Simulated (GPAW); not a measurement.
The system is Hf.

```
Hf
1.0
     3.19670    0.00000    0.00000
    -1.59835    2.76842    0.00000
     0.00000    0.00000    5.05780
Hf
2
Cartesian
  1.5984 0.9228 3.7934
  0.0000 1.8456 1.2645
```

- Program: GPAW 26.7.0
- Task: relaxation of cell and atoms
- Functional: PBEsol
- Potentials or basis: PAW data sets generated in the run's folder for this functional
- Cutoff: 600 eV
- Basis: pw
- k mesh: 10 × 10 × 5
- Occupations: fermi-dirac, width 0.05 eV
- Spin: no spin polarisation

At the start: pressure -3.5 GPa; volume 22.38 Å³/atom.

Where does the relaxation end?

Over 3 steps the energy falls by 8.5 meV/atom and the volume is 21.65 Å³/atom (-3.2 %); space group P6_3/mmc (No. 194, to 0.05 Å).

The path:
```tsv
step	energy change (eV)	largest force (eV/Å)	pressure (GPa)	volume (Å³)
1	0.0000	0.0000	-3.53	44.76
2	-0.0090	0.0000	-2.43	44.29
3	-0.0169	0.0000	0.06	43.31
```

Final structure:
```
Hf
1.0
     3.16352    0.00000    0.00000
    -1.58176    2.73969    0.00000
     0.00000    0.00000    4.99662
Hf
2
Direct
  0.66667 0.33333 0.75000
  0.33333 0.66667 0.25000
```

Caveat: the real-space grid changes only in steps as the cell moves.

Time and hardware: the PBEsol cell relaxation behind this (2 atoms in its input) took 98 s of wall time on one thread of Arm Neoverse V1. The host was shared with other jobs, which can slow a run.
